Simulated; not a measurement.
CaFeO2: a run of the program with trial settings.

```yaml
crystal:
  lattice:
    - [3.89079, 0.0, 0.0]
    - [0.0, 3.89079, 0.0]
    - [0.0, 0.0, 3.35433]
  atoms:
    - { symbol: Ca, position: [0.5, 0.5, 0.5] }
    - { symbol: Fe, position: [0.0, 0.0, 0.0], spin: 2.78 }
    - { symbol: O, position: [0.5, 0.0, 0.0], spin: 0.12 }
    - { symbol: O, position: [0.0, 0.5, 0.0596244257], spin: 0.12 }
total_charge: -0.5
basis:
  ecutwfc: "30 Ry"
kpoints:
  mp_grid: { kspacing: 1.3 }
hamiltonian:
  xc: pbe
scf:
  occupations: { method: gaussian, width: 0.1 }
  lower_state_search: "off"
output:
  forces: true
  stress: true
  eigenvalues: true
  populations: true
magnetization:
  spin_polarized: true
```

Command:

```bash
dft run input.yaml --threads 1 --pin off --max-ram 1331MiB --backend cpu --events-out ev --progress --plain --runs-dir out
```

Output, shortened (HF is the Harris–Foulkes energy, dr2 the density residual in eV):

```text
Warning: basis.ecutwfc = 408.1707 eV is below the records' recommended 420 eV, and the density's cutoff is lower with it unless basis.ecutrho_ratio is high enough to keep the records' density cutoff: compare with a run at a higher cutoff
Pseudopotential: Ca, paw, valence charge 10, recommended cutoff 420 eV (normal)
Pseudopotential: Fe, paw, valence charge 16, recommended cutoff 420 eV (normal)
Pseudopotential: O, paw, valence charge 6, recommended cutoff 420 eV (normal)
Crystal: 4 atoms, lattice volume = 50.779 Å³
Basis set: ecut = 408.1707 eV, 939 PW (Γ), exchange–correlation on 54×54×48 points (8 copies of the dense FFT grid, shifted against one another)
Bands: 25, of which v1, the nominal top of the filled ones, is band 19 counted from 1 (18 counted from 0)
Symmetry: 4 space group operations
Space group: Pmm2 (ITA 25), of the structure as read, at distance tolerance 3.7e-5 Å
k-points: 8
Initial density: superposition of atomic densities
Starting moments: Σ|m| = 3.02 μB on 3 of 4 sites
SCF iter   1: HF=-7430.384093 eV  Δρ=5.76e-2 (↑5.39e-2 ↓5.76e-2) dr2=5.09e0  dr2_m=5.63e-2  M=2.752 μB ∫|m|=2.878 μB
spin=Collinear: Resta preconditioning applied to the charge; magnetization (m = ρ↑ − ρ↓) channel mixes plain (no charge-response kernel on spin).
SCF iter   2: HF=-7429.463163 eV  Δρ=3.01e-2 (↑2.19e-2 ↓3.01e-2) dr2=8.47e-1  dr2_m=6.12e-2  M=2.857 μB ∫|m|=3.019 μB
spin=Collinear: Kerker preconditioning applied to the charge; magnetization (m = ρ↑ − ρ↓) channel mixes plain (no charge-response kernel on spin).
SCF iter   3: HF=-7429.394338 eV  Δρ=2.07e-2 (↑1.53e-2 ↓2.07e-2) dr2=2.06e-1  dr2_m=9.98e-2  M=2.990 μB ∫|m|=3.150 μB
SCF iter   4: HF=-7429.414492 eV  Δρ=1.76e-2 (↑1.67e-2 ↓1.76e-2) dr2=6.75e-2  dr2_m=1.22e-1  M=3.100 μB ∫|m|=3.262 μB
   ...
SCF iter  14: HF=-7429.476924 eV  Δρ=1.53e-5 (↑1.37e-5 ↓1.53e-5) dr2=5.89e-7  dr2_m=1.29e-8  M=3.250 μB ∫|m|=3.478 μB
SCF iter  15: HF=-7429.476924 eV  Δρ=1.09e-5 (↑1.09e-5 ↓9.22e-6) dr2=1.35e-7  dr2_m=6.33e-9  M=3.250 μB ∫|m|=3.478 μB
SCF iter  16: F=-7429.476924 eV  HF=-7429.476924 eV  Δρ=2.86e-6 (↑2.29e-6 ↓2.86e-6) dr2=1.01e-8  dr2_m=3.56e-10  M=3.250 μB ∫|m|=3.478 μB
SCF 1 converged in 16 iterations: F = -7429.476924 eV  dr2 = 1.01e-8
SCF converged after 16 iterations
Magnetization: 3.2500 μB (20.8750 up, 17.6250 down)
Absolute magnetization: 3.4797 μB (∫|ρ↑−ρ↓|, with the PAW one-centre terms)
Per-site moments (μB) at R_I (Å): [(-0.0154, 1.0075), (2.7937, 0.8024754375), (0.1222, 0.8024754375), (0.1175, 0.8067)]
Free energy (F): -7429.476924 eV
E sigma→0 (E₀):  -7429.474400 eV
Entropy (-TS):   -0.005048 eV (-1.262 meV/atom)
Fermi energy:    11.394584 eV
--- Forces (eV/Å), atoms counted from 1 ---
  atom   1  Ca     0.00000000     0.00000000     0.07370791
  atom   2  Fe     0.00000000     0.00000000     0.65930331
  atom   3  O      0.00000000     0.00000000    -0.15947017
  atom   4  O      0.00000000     0.00000000    -0.57356088
--- Stress (GPa, compression-positive) ---
       -8.729066       0.000000       0.000000
        0.000000      -9.279978       0.000000
        0.000000       0.000000     -13.802993
  P = ⅓ Tr σ = -10.6040 GPa (-106.040 kbar)
```

Settings here are deliberately varied, not converged. The charged cell sits in a uniform compensating background.

Time and hardware: of two timed runs behind this (PBE single point; inputs of 4 atoms), the shorter needed 8.7 s of wall time and the longer 13 s, on one thread (processor not recorded). The program was a development build.
